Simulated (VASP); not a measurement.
Write the native input for VASP 6.6.1 that does the following.

| Property | Result |
| --- | --- |
| Task | relaxation of cell and atoms |
| Functional | PBEsol |
| Potentials or basis | VASP PAW PBE potentials, release 64 (Y_sv, Sb) |
| Cutoff | 600 eV |
| k mesh | 12 × 12 × 12 |
| Occupations | fermi-dirac, width 0.15 eV |
| Spin | no spin polarisation |
| Dipole correction | no |
| Further INCAR settings | ALGO = Normal; EDIFF = 1e-06; IBRION = 2; EDIFFG = -0.001; NSW = 80; ISIF = 3 |

The structure of YSb lies in POSCAR:

```
YSb
1.0
    0.0000000000      3.0585135452      3.0585135452
    3.0585135452      0.0000000000      3.0585135452
    3.0585135452      3.0585135452      0.0000000000
Y Sb
1 1
Direct
    0.5000000000      0.5000000000      0.5000000000
    0.0000000000      0.0000000000      0.0000000000
```

The cell isn't the ideal one: cell and atoms relaxed tightly for response.

These files were run (other wordings do the same):

INCAR

```
  PREC = Accurate
  ENCUT = 600
  EDIFF = 1E-6
  ISMEAR = -1
  SIGMA = 0.15
  LREAL = F
  LASPH = T
  NELM = 80
  ALGO = Normal
  ISIF = 3
  LWAVE = F
  LCHARG = F
  GGA = PS
  IBRION = 2
  NSW = 80
  EDIFFG = -0.001
```

KPOINTS

```
Automatic mesh
0
Gamma
  12 12 12
```

Potentials or basis: VASP PAW PBE potentials, release 64 (Y_sv, Sb).

Launch:

```console
$ cat potpaw_PBE.64/Y_sv/POTCAR potpaw_PBE.64/Sb/POTCAR > POTCAR
$ mpirun -np 1 vasp_std > vasp.out
```

Results of the run:

```
Relaxed volume                         : 28.64 Å³/atom
Relaxed cell                           : a = 4.327 Å, b = 4.327 Å, c = 4.327 Å, α = 60.00°, β = 60.00°, γ = 60.00°
Space group after relaxing (to 0.05 Å) : Fm-3m (No. 225)
Energy gained by relaxing              : 0.0 meV/atom
Ionic steps                            : 17
Pressure after relaxing                : 0.0 GPa
Band gap on the k mesh                 : none (metal or under the smearing width)
```

Caveat: the PAW data sets were made with another functional, which shifts forces and pressure a little.

It took 3 min on 1 thread of Intel(R) Xeon(R) 6975P-C (Granite Rapids), with other jobs on the host, peak memory 0.27 GiB.
